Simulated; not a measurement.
# ErSi2: equation of state with PBE

The system is ErSi2.

```xyz
3
Lattice="4.0701 0.0000 0.0000 -2.0350 3.5248 0.0000 0.0000 0.0000 3.8615" Properties=species:S:1:pos:R:3 pbc="T T T"
Er    0.0000    0.0000    0.0000
Si    0.0000    2.3499    1.9308
Si    2.0350    1.1749    1.9308
```

The cell comes from a database or a generator and needn't be the stable form of this composition.

```yaml
Program: an electronic-structure code
Task: equation of state
Functional: PBE
Potentials_or_basis: built-in PAW
Cutoff: 420 eV
Density_cutoff: 1680 eV
k_mesh: 8 × 8 × 7
Occupations: fermi-dirac, width 0.05 eV
Spin: collinear spin, ferromagnetic start
Starting_moments: "[3.0, 0.0, 0.0] μB"
```

| Item | Value |
| --- | --- |
| Equilibrium volume | 18.76 Å³/atom |
| Bulk modulus at fixed shape and positions | 74 GPa |
| Pressure derivative of the bulk modulus | 4.7 (rough: it moves with the points fitted) |

Energy against volume, from the lowest point:
| volume (Å³/atom) | energy (meV/atom) |
| --- | --- |
| 17.358 | 28.09 |
| 17.727 | 14.60 |
| 18.097 | 5.79 |
| 18.466 | 1.07 |
| 18.835 | 0.00 |
| 19.205 | 2.24 |
| 19.574 | 7.46 |

All runs of the series together: 7 min on 2 threads of Arm Neoverse V1, on a shared host.

Caveat: the cell was scaled at fixed shape and fractional positions, which overstates the stiffness of a crystal with free parameters, most of all of layers and chains; without U or exact exchange the f levels are misplaced, which can close gaps and shift moments and volumes. The state reached can hang on the start; a lower one may exist.
